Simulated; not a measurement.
Crystal: TePb.

```
Pb Te
1.0
     0.00000    3.23100    3.23100
     3.23100    0.00000    3.23100
     3.23100    3.23100    0.00000
Pb Te
1 1
Direct
  0.00000 0.00000 0.00000
  0.50000 0.50000 0.50000
```

| Property | Result |
| --- | --- |
| Program | unnamed code |
| Task | relaxation of cell and atoms |
| Functional | RPBE |
| Dispersion | D3(BJ) |
| Potentials or basis | built-in PAW |
| Cutoff | 420 eV (not typed: the program's choice for these potentials) |
| k mesh | 7 × 7 × 7 |
| Occupations | fermi-dirac, width 0.05 eV |
| Spin | no spin polarisation |

At the start: volume 33.73 Å³/atom.

Task: Where does the relaxation end?

Result: It ends after 6 steps and the volume is 26.98 Å³/atom (-20.0 %); space group Fm-3m (No. 225, to 0.05 Å).

Step by step:
```tsv
step	energy change (eV)	largest force (eV/Å)	volume (Å³)
1	0.0000	0.0000	67.46
2	-0.4779	0.0000	58.07
3	-0.5234	0.0000	51.82
4	-0.5449	0.0000	54.15
5	-0.5451	0.0000	53.96
6	-0.5436	0.0000	53.96
```

Final structure:
```
CELL_PARAMETERS angstrom
0.00000 2.99923 2.99923
2.99923 0.00000 2.99923
2.99923 2.99923 0.00000
ATOMIC_POSITIONS crystal
Pb 0.00000 0.00000 0.00000
Te 0.50000 0.50000 0.50000
```

Caveat: the volume moved by over 15 %; the plane-wave basis is chosen anew once the cell has moved, so the energies of steps on either side of that aren't comparable; the PAW data sets come from PBE, with cores solved anew for the run's functional, which leaves a small shift of forces and pressure.

The RPBE+D3(BJ) cell relaxation behind this (2 atoms in its input) took 5.7 s of wall time on 2 threads of Arm Neoverse V1, with a peak memory of 0.31 GiB. The command was `dft run input.yaml --threads 2 --pin off --max-ram 5632MiB --backend cpu --events-out ev --progress --plain --runs-dir out`. The host was shared, so the time is rough. The program was a development build.
